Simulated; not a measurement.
Space group I-43m (No. 217). a = 5.515 Å, b = 5.515 Å, c = 5.515 Å, α = 90.00°, β = 90.00°, γ = 90.00°
```csv
atom,site,symmetry,x,y,z
Si,2a,-43m,0.0000,0.0000,0.0000
F,8c,.3m,0.1651,0.1651,0.1651
```

Equation of state of this SiF₄ structure (not necessarily the ground state), with shape and atoms relaxed at each volume where symmetry leaves them free. The calculation used DFT PBE+D3(BJ), scalar-relativistic, plane waves, PAW.

Plane waves to 420 eV, a k mesh through Γ of 6×6×6 on the computed 5-atom cell and Gaussian smearing (0.02 eV); no spin polarisation.

```
V (Å³/atom) E − E(largest V) (meV/atom) P (GPa) gap on mesh (eV)
     14.758                         4.73     1.35              7.81
     15.261                         1.35     0.90              7.80
     15.764                        -0.57     0.55              7.80
     16.267                        -1.77     0.27              7.80
     16.770                        -2.13    -0.01              7.80
     17.273                        -1.94    -0.09              7.80
     17.776                        -1.38    -0.22              7.80
     18.447                         0.00    -0.38              7.81
```

Task: Fit a third-order Birch–Murnaghan equation to E(V).

Result: V0 = 16.84 Å³/atom, B0 = 6 GPa, B0' = 7.8.

Cost: 8 runs of about 1.8 core-minutes in all, on Arm Neoverse V1 (shared hosts).